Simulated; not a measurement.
A plane-wave DFT run (scalar-relativistic PAW potentials unless the input names others): input and command.

```yaml
crystal:
  lattice:
    - [0.0, 3.0772154929, 3.0772154929]
    - [3.0772154929, 0.0, 3.0772154929]
    - [3.0772154929, 3.0772154929, 0.0]
  atoms:
    - { symbol: Hg, position: [0.0, 0.0, 0.0] }
    - { symbol: Te, position: [0.5, 0.5, 0.5] }
basis:
  ecutwfc: 500
kpoints:
  mp_grid: { grid: [12, 12, 12] }
hamiltonian:
  xc: r2scan
scf:
  occupations: { method: fixed }
  max_iter: 75
output:
  forces: true
  eigenvalues: true
  stress: true
```

```bash
dft run input.yaml --threads 1 --pin off --max-ram 2560MiB --backend cpu --events-out ev --progress --plain --runs-dir out
```

Abridged log:
```
Basis set: ecut = 500 eV, 1459 PW (Γ), exchange–correlation on 128×128×128 points (64 copies of the dense FFT grid, shifted against one another)
Bands: 22, of which v1, the nominal top of the filled ones, is band 18 counted from 1 (17 counted from 0)
Symmetry: 48 space group operations
k-points: 72 of 1728
SCF iter   1: F=—  HF=-20822.544906 eV  |F-HF|=—  |Δ(HF+E_count)|=         —  Δρ=8.96e-3  dr2=3.01e-2  dr2_τ=1.67e-2  ethr=1.77e-3  ⟨swp⟩=5.0  Hψ=6119  notcnv=0  defer=128
SCF iter   2: F=—  HF=-20822.545509 eV  |F-HF|=—  |Δ(HF+E_count)|=   6.03e-4  Δρ=3.61e-3  dr2=2.77e-3  dr2_τ=9.69e-4  ethr=8.36e-5  ⟨swp⟩=2.2  Hψ=2935  notcnv=0  defer=142
SCF iter   3: F=—  HF=-20822.546630 eV  |F-HF|=—  |Δ(HF+E_count)|=   1.12e-3  Δρ=1.18e-3  dr2=3.39e-4  dr2_τ=2.47e-5  ethr=7.70e-6  ⟨swp⟩=2.8  Hψ=2876  notcnv=0  defer=142
SCF iter   4: F=—  HF=-20822.546761 eV  |F-HF|=—  |Δ(HF+E_count)|=   1.31e-4  Δρ=1.24e-4  dr2=3.92e-6  dr2_τ=3.10e-7  ethr=9.43e-7  ⟨swp⟩=2.0  Hψ=2376  notcnv=0  defer=142
SCF iter   5: F=—  HF=-20822.546760 eV  |F-HF|=—  |Δ(HF+E_count)|=   1.07e-6  Δρ=2.21e-5  dr2=2.26e-7  dr2_τ=2.21e-8  ethr=1.09e-8  ⟨swp⟩=2.0  Hψ=2883  notcnv=0  defer=87
SCF iter   6: F=—  HF=-20822.546760 eV  |F-HF|=—  |Δ(HF+E_count)|=   4.63e-8  Δρ=1.43e-5  dr2=2.12e-7  dr2_τ=2.16e-8  ethr=2.78e-10  ⟨swp⟩=7.5  Hψ=7928  notcnv=0
SCF iter   7: F=-20822.546760 eV  HF=-20822.546760 eV  |F-HF|=3.64e-10  |Δ(HF+E_count)|=   6.96e-8  Δρ=1.78e-6  dr2=1.18e-9  dr2_τ=1.70e-10  ethr=2.78e-10  ⟨swp⟩=3.0  Hψ=6114  notcnv=0
SCF 1 converged in 7 iterations: F = -20822.546760 eV  dr2 = 1.18e-9
SCF converged after 7 iterations
Free energy (F): -20822.546760 eV
Harris-Foulkes:  -20822.546760 eV  (|F-HF|=3.64e-10)
Internal energy: -20822.546760 eV  (E = F + TS)
E sigma→0 (E₀):  -20822.546760 eV
Fermi energy:    10.732942 eV
--- Forces (eV/Å), atoms counted from 1 ---
  atom   1  Hg     0.00000000     0.00000000     0.00000000
  atom   2  Te     0.00000000     0.00000000     0.00000000
--- Stress (GPa, compression-positive) ---
       -0.371908       0.000000       0.000000
        0.000000      -0.371908       0.000000
        0.000000       0.000000      -0.371908
  P = ⅓ Tr σ = -0.3719 GPa (-3.719 kbar)
```

What is wrong with this input?

The fault is fixed occupations on a metal: they fill the same number of bands at every k-point, while the true filling differs from point to point (scf.occupations: {"method": "gaussian", "width": 0.1} → {"method": "fixed"}, the first being the value of the sound run). Setting it back cures it. The log, from which this was withheld above, says: «WARN: a fill by count may have filled part of one level: at k-index 42 the highest filled band, 8.244150 eV, and the lowest empty band, 8.244150 eV, stand 3.553e-15 eV apart, within the solve's uncertainty, 3.162e-4 eV. If they are one level, whatever splits it, however little, can move the result. A smearing (`scf.occupations.method` with a `width`) well over the split that the run's distortions make …» The run converged all the same, with an energy at zero smearing 95.13 meV/atom above the reference's, pressure -0.37 GPa, largest force 0.000 eV/Å, no gap on the mesh, so convergence alone doesn't show that an input is right. A reference run from the same start on usual settings converged with pressure -1.47 GPa, largest force 0.000 eV/Å, no gap on the mesh.

Time: 29 s on 1 thread of Intel(R) Xeon(R) Processor @ 2.50GHz (Skylake/Cascade Lake), with other jobs on the host, peak memory 0.55 GiB.